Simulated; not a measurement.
# YbAg: levels along high-symmetry lines

```xyz
2
Lattice="3.6438 0.0000 0.0000 0.0000 3.6438 0.0000 0.0000 0.0000 3.6438" Properties=species:S:1:pos:R:3 pbc="T T T"
Yb    1.8219    1.8219    1.8219
Ag    0.0000    0.0000    0.0000
```

Atom numbers follow the list: Yb1, Ag2.

Structure from Materials Project entry mp-2266 (possibly hypothetical), not relaxed further.

Semilocal functionals without a Hubbard term describe localised f shells poorly; where the shell is localised, the real material differs.

No spin–orbit coupling, which matters for the heavy atoms here.

Method: DFT, LDA, all-electron LAPW, scalar-relativistic.

The runs use a Γ-centred 10×10×10 k mesh, Fermi–Dirac smearing of 0.05 eV, basis error target 1 meV/atom, no spin polarisation.

Points in fractions of the reciprocal vectors of this cell: Γ (0, 0, 0), X (0, 0.5, 0), M (0.5, 0.5, 0), R (0.5, 0.5, 0.5). The path joins them by straight lines in the order Γ–X–M–Γ–R–X–R–M; legs that retrace an earlier one aren't tabulated. Energies are in eV from the Fermi level.

(1) List the levels at X between -20 and 3.5 eV.

(2) List the levels at Γ between -20 and 3.5 eV.

(3) List the levels at M between -20 and 3.5 eV.

(4) What is the band gap?

Results:

(1) -5.07, -4.89, -4.71 (×2), -4.51, -3.08, -2.39, -0.36 (×2), -0.33 (×2), -0.29, -0.28 (×2), 1.50, 2.76 (×2).

(2) -6.43, -5.28 (×2), -4.57 (×3), -0.37 (×3), -0.36 (×3), -0.32, 1.75 (×2).

(3) -5.41, -5.15, -4.86 (×2), -4.18, -1.86, -0.47 (×2), -0.37 (×3), -0.30, -0.29, 0.70 (×2), 1.57.

(4) none: with an odd electron count and no spin polarisation the bands can't all be full, a metal in this set-up (spin order or a larger cell could open a gap).

The run behind this (2 atoms in its input) took 44 s (wall time) on one thread of Arm Neoverse V1. Command: `dft run input.yaml --threads 1 --pin off --max-ram 3072MiB --backend cpu --events-out ev --progress --plain --runs-dir out`. The host was shared, so the time is rough. The program was a development build.
